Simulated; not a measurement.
# GdS: all-electron results

```xyz
2
Lattice="0.0000 2.7956 2.7956 2.7956 0.0000 2.7956 2.7956 2.7956 0.0000" Properties=species:S:1:pos:R:3 pbc="T T T"
Gd    0.0000    0.0000    0.0000
S     2.7956    2.7956    2.7956
```

Atom numbers follow the list: Gd1, S2.

The cell is the one relaxed in the Materials Project (mp-510402), not relaxed further here; entries there can be hypothetical.

Where the f shell is localised, expect the real compound to differ from this run without U.

Other magnetic orders may lie lower; this is the state that the run reached.

No spin–orbit coupling, which matters for the heavy atoms here.

Levels of theory: DFT, PBEsol, all-electron LAPW, scalar-relativistic; DFT, PBEsol, PAW with the program's default frozen-core files, scalar-relativistic.

For LAPW: a Γ-centred 10×10×10 k mesh, Fermi–Dirac smearing of 0.05 eV, basis error target 0.25 meV/atom, spin-polarised from start moments Gd1 7 μB. PAW takes a cutoff of 420 eV at this cell (files made with PBE, cores remade for this functional). The runs share mesh, smearing and spin set-up. Values come from LAPW unless marked.

```json
{"Pressure at this cell": "-3.10 GPa", "Band gap": "none: bands cross the Fermi level, a metal", "Density of states at the Fermi level (0.2 eV bin)": "1.89 states/eV per cell", "Bader charges (from the PAW run)": "Gd1 +1.50, S2 -1.50 e", "Volume per atom": "21.85 Å³"}
```

**Question.** Löwdin charges (with 0.08 e of the cell spilling out of the atomic basis, so their sizes and signs hang on that basis): what does the calculation give?

**Answer.** Gd1 0.26, S2 -0.18 e.

**Question.** Give the computed value. Moment of the cell.

**Answer.** 6.75 μB.

**Question.** Predict this quantity. Moments in the spheres.

**Answer.** Gd1 6.80, S2 -0.03 μB.

Time and hardware: of two timed runs behind this (inputs of 2 atoms), the shorter took 20 s of wall time and the longer 71 s, on one thread (processor not recorded). The program was a development build.
